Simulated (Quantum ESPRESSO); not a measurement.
GaSb in Quantum ESPRESSO: convergence with k mesh

Input of the first run (k mesh 1 × 1 × 1); the others differ in this setting and in those tied to it:

Contents of pw.in:

```
&CONTROL
  calculation = 'scf'
  prefix = 'pwscf'
  outdir = './tmp'
  pseudo_dir = './pseudo'
  tprnfor = .true.
  tstress = .true.
  disk_io = 'nowf'
/
&SYSTEM
  ibrav = 0
  nat = 2
  ntyp = 2
  ecutwfc = 70
  nbnd = 21
  occupations = 'smearing'
  smearing = 'fd'
  degauss = 0.00999582
/
&ELECTRONS
  conv_thr = 4d-10
  electron_maxstep = 120
  mixing_beta = 0.5
/
ATOMIC_SPECIES
Sb   121.7600 51_Sb_15_2.3_2.4_pbe_n_v1.0.upf
Ga    69.7230 31_Ga_13_1.9_2.4_pbe_n_v1.0.upf
CELL_PARAMETERS angstrom
  -1.5559010000    2.6750030000    2.8933130000
   1.5559010000   -2.6750030000    2.8933130000
   1.5559010000    2.6750030000   -2.8933130000
ATOMIC_POSITIONS crystal
Sb     0.5054470000    0.5069540000    0.0014340000
Ga     0.0113880000    0.0217020000    0.0187110000
K_POINTS automatic
1 1 1 0 0 0
```

Potentials or basis: SPMS 1.0 PBE.

Launch:

```bash
$ OMP_NUM_THREADS=1 pw.x -in pw.in > pw.out
```

The cell isn't the ideal one: atoms moved at random, drawn with an rms of 0.05 Å.

The cell comes from a database or a generator and needn't be the stable form of this composition.

Hardware: 1 thread of Arm Neoverse V2 (shared host).

Q: The values tried are 1 × 1 × 1, 2 × 2 × 2, 3 × 3 × 3, 4 × 4 × 4, 5 × 5 × 5, 6 × 6 × 6, 7 × 7 × 7, 8 × 8 × 8, loosest first. From which on does the gap on the mesh stay within 0.01 eV of the tightest run that finished?

A: From 2 × 2 × 2 on.

```
   k mesh  energy less the tightest run, at zero smearing (meV/atom)  pressure (GPa)  largest force (eV/Å)  gap on the mesh (eV)  SCF cycles  CPU time (s)  peak memory (GiB)
1 × 1 × 1                                                     248.52           10.03                 0.293                 5.533           9           1.9               0.06
2 × 2 × 2                                                     -46.21            3.08                 0.123                 0.000           9            10               0.07
3 × 3 × 3                                                     -40.30           -1.28                 0.029                 0.000           9            17               0.08
4 × 4 × 4                                                      53.87           -0.44                 0.035                 0.000           8            40                0.1
5 × 5 × 5                                                      52.25            0.42                 0.044                 0.000           9            74               0.13
6 × 6 × 6                                                      -7.84            0.22                 0.052                 0.000           8           120               0.18
7 × 7 × 7                                                     -25.98           -0.12                 0.035                 0.000           8           180               0.24
8 × 8 × 8                                                       0.00            0.04                 0.039                 0.000           8           280               0.33
```

Against the tightest run, the largest force stays within 0.005 eV/Å from 7 × 7 × 7 on. Not settled before the last step: the energy (to 1 meV/atom), the pressure (to 0.1 GPa). Meshes of other sizes hit other points, so gaps and Fermi surfaces needn't settle smoothly. The tightest run that finished is the yardstick and may itself not be fully converged.

The run has no spin-orbit coupling, so splittings on Sb are missing.

Quantum ESPRESSO was version 7.5.
